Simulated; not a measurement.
# Sensitivity of the gradients in CsMgAsH₁₂O₁₀ to the input

This input was run with an electronic-structure code:

```yaml
crystal:
  lattice:
    - [0.0, 5.08045, 5.08045]
    - [5.08045, 0.0, 5.08045]
    - [5.08045, 5.08045, 0.0]
  atoms:
    - { symbol: Cs, position: [0.75, 0.75, 0.75] }
    - { symbol: Mg, position: [0.0, 0.0, 0.0] }
    - { symbol: H, position: [0.8517503627, 0.262055344, 0.262055344] }
    - { symbol: H, position: [0.6241389493, 0.262055344, 0.8517503627] }
    - { symbol: H, position: [0.262055344, 0.8517503627, 0.6241389493] }
    - { symbol: H, position: [0.262055344, 0.6241389493, 0.262055344] }
    - { symbol: H, position: [0.6241389493, 0.262055344, 0.262055344] }
    - { symbol: H, position: [0.262055344, 0.8517503627, 0.262055344] }
    - { symbol: H, position: [0.262055344, 0.6241389493, 0.8517503627] }
    - { symbol: H, position: [0.8517503627, 0.262055344, 0.6241389493] }
    - { symbol: H, position: [0.8517503627, 0.6241389493, 0.262055344] }
    - { symbol: H, position: [0.262055344, 0.262055344, 0.6241389493] }
    - { symbol: H, position: [0.262055344, 0.262055344, 0.8517503627] }
    - { symbol: H, position: [0.6241389493, 0.8517503627, 0.262055344] }
    - { symbol: As, position: [0.25, 0.25, 0.25] }
    - { symbol: O, position: [0.7949526277, 0.2050473723, 0.2050473723] }
    - { symbol: O, position: [0.7949526277, 0.2050473723, 0.7949526277] }
    - { symbol: O, position: [0.2050473723, 0.7949526277, 0.7949526277] }
    - { symbol: O, position: [0.2050473723, 0.7949526277, 0.2050473723] }
    - { symbol: O, position: [0.7949526277, 0.7949526277, 0.2050473723] }
    - { symbol: O, position: [0.2050473723, 0.2050473723, 0.7949526277] }
    - { symbol: O, position: [0.347275381, 0.347275381, 0.347275381] }
    - { symbol: O, position: [0.9581738569, 0.347275381, 0.347275381] }
    - { symbol: O, position: [0.347275381, 0.347275381, 0.9581738569] }
    - { symbol: O, position: [0.347275381, 0.9581738569, 0.347275381] }
kpoints:
  mp_grid: { grid: [3, 3, 3] }
scf:
  occupations: { method: fermi_dirac, width: 0.02 }
  algorithm: density_mixing
hamiltonian:
  xc: pbe
  pseudopotentials: { kind: paw }
output:
  forces: true
  stress: true
  populations: true
  efg:
    quadrupole_moments_barn: { Cs: -0.00343, Mg: 0.1994, H: 0.00285783, As: 0.311, O: -0.02558 }
    contact_densities: true
```

It converged. Of its output the block on the nuclei alone is shown, without the SCF iterations, energies, forces and stress (one atom of each set):

```
--- PAW observables at the nuclei: V_zz in 10²¹ V/m², potentials from the cell's mean, atoms counted from 1 ---
  atom   1  Cs V_zz =    -0.000000   η = 0.0000   by run symmetry: forbidden   C_q = +0.0000 MHz
            electrostatic potential = -9370.333027 V   contact ρ = 1900598.386602 e/Å³
  atom   2  Mg V_zz =    -0.000000   η = 0.0000   by run symmetry: forbidden   C_q = -0.0000 MHz
            electrostatic potential = -1099.022490 V   contact ρ = 7795.423006 e/Å³
  atom   3  H  V_zz =    +2.744629   η = 0.1593   by run symmetry: allowed   C_q = +0.1897 MHz
            electrostatic potential = -35.667270 V   contact ρ = 2.748177 e/Å³
  atom  15  As V_zz =    -0.000000   η = 0.0000   by run symmetry: forbidden   C_q = -0.0000 MHz
            electrostatic potential = -4507.064167 V   contact ρ = 235457.234719 e/Å³
  atom  16  O  V_zz =   -12.312898   η = 0.7548   by run symmetry: allowed   C_q = +7.6158 MHz
            electrostatic potential = -617.586933 V   contact ρ = 2153.862988 e/Å³
  atom  22  O  V_zz =   +12.516978   η = 0.0000   by run symmetry: allowed   C_q = -7.7420 MHz
            electrostatic potential = -617.920420 V   contact ρ = 2158.329979 e/Å³
```

Problem. Can these gradients be trusted, and how do they compare with a run on standard settings?

Solution. They agree with the standard run. Against the standard input the change is `scf.algorithm`: not typed → density_mixing. A site carries the number of its first atom; V_zz in 10²¹ V/m².

| site | atom | V_zz standard | η standard | V_zz here | η here |
| --- | --- | --- | --- | --- | --- |
| H | 3 | 2.74 | 0.16 | 2.74 | 0.16 |
| O16 | 16 | -12.31 | 0.75 | -12.31 | 0.75 |
| O22 | 22 | 12.52 | 0.00 | 12.52 | 0.00 |

All printed values agree. Sites without a gradient aren't listed. Mixing, solver and start steer the path to self-consistency, not the state that is reached here.

On the reference run: The lattice is static: at room temperature water may turn and average the couplings of its hydrogen.

Time and hardware: of two timed runs behind this (inputs of 25 atoms), the shorter needed 11 s of wall time and the longer 40 s, on one thread of Arm Neoverse V2. Launch command: `dft run input.yaml --threads 1 --pin off --max-ram 3072MiB --backend cpu --events-out ev --progress --plain --runs-dir out`. The hosts were shared, and the program was a development build.
